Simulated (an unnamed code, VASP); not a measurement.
# One calculation of CuO, two programs

File INCAR:

```
PREC     = Accurate       # precision mode
ENCUT    = 520            # plane-wave cutoff, eV
EDIFF    = 1E-7           # SCF threshold, eV
ISMEAR   = -1             # smearing method
SIGMA    = 0.05           # smearing width, eV
LREAL    = False          # projectors in reciprocal space
LASPH    = True           # aspherical terms in the spheres
NELM     = 80             # most SCF steps
ALGO     = Normal         # electronic algorithm
ISIF     = 2              # what is computed and relaxed
LWAVE    = False          # write WAVECAR
LCHARG   = False          # write CHGCAR
GGA      = PE             # functional
NBANDS   = 25             # bands
```

The input KPOINTS:

```
Automatic mesh
0
Gamma
  10 10 5
```

The input POSCAR:

```
CuO
1.0
    2.3755039530     -1.7359471401      0.0000000000
    2.3755039530      1.7359471401      0.0000000000
   -0.8718742338      0.0000000000      5.1260186872
Cu O
2 2
Direct
    0.0032000000      0.4968000000      0.0000000000
    0.4968000000      0.0032000000      0.5000000000
    0.5714000000      0.4056000000      0.2537000000
    0.4056000000      0.5714000000      0.7537000000
```

File input.yaml:

```yaml
crystal:
  lattice:
    - [2.375503953, -1.7359471401, 0.0]
    - [2.375503953, 1.7359471401, 0.0]
    - [-0.8718742338, 0.0, 5.1260186872]
  atoms:
    - { symbol: Cu, position: [0.0032, 0.4968, 0.0] }
    - { symbol: Cu, position: [0.4968, 0.0032, 0.5] }
    - { symbol: O, position: [0.5714, 0.4056, 0.2537] }
    - { symbol: O, position: [0.4056, 0.5714, 0.7537] }
hamiltonian:
  xc: pbe
  pseudopotentials: { kind: paw }
kpoints:
  mp_grid: { grid: [10, 10, 5] }
scf:
  occupations: { method: fermi_dirac, width: 0.05 }
output:
  forces: true
  stress: true
  eigenvalues: true
```

Change from the starting cell: volume scaled by 1.04.

Alike in both runs: task single point; functional PBE; k mesh 10 × 10 × 5; occupations fermi-dirac, width 0.05 eV; no spin polarisation.

|  | VASP | unnamed code |
| --- | --- | --- |
| version | VASP 6.6.1 | unnamed code |
| potentials or method | VASP PAW PBE potentials, release 64 (Cu, O) | unnamed-code PAW |
| plane-wave cutoff (eV) | 520 | 420 |
| valence electrons in the cell | 34 | 50 |

The unnamed code gave:

- gap on the k mesh at the Fermi level (eV): none
- pressure (GPa): -1.0
- largest component of the traceless stress (GPa): 2.42
- rms of the force components (eV/Å): 0.393

What did VASP give for the same quantities?

gap on the k mesh at the Fermi level (eV): none; pressure (GPa): -0.5; largest component of the traceless stress (GPa): 2.08; rms of the force components (eV/Å): 0.400.

Atom by atom the forces differ by 0.022 eV/Å (rms over components). A gap of «none» marks a metal or a gap that the smearing closes. The functional is the same, so the differences come from potentials, cutoffs and numerics. The two sets of potentials don't hold the same shells in valence.

Caveats: the run has no spin polarisation; semilocal functionals often make such compounds metallic where correlation or magnetic order opens a gap, which also shifts bond lengths; the pressure holds a Pulay correction of +0.7 GPa for the finite cutoff (unnamed code).

Run times:

|  | VASP | unnamed code |
| --- | --- | --- |
| wall time | not given | 6.4 s |
| run on | 1 core | 2 threads |
| processor | Intel Xeon 6975P-C (Granite Rapids) | Intel Xeon Platinum 8259CL (Skylake/Cascade Lake) |
| launch command | `mpirun -np 1 vasp_std > vasp.out` | `dft run input.yaml --threads 2 --pin off --max-ram 5120MiB --backend cpu --events-out ev --progress --plain --runs-dir out` |

Each time is that of a single run on a shared host, so it is rough. A run may also have computed things that aren't shown. The unnamed code was a development build.
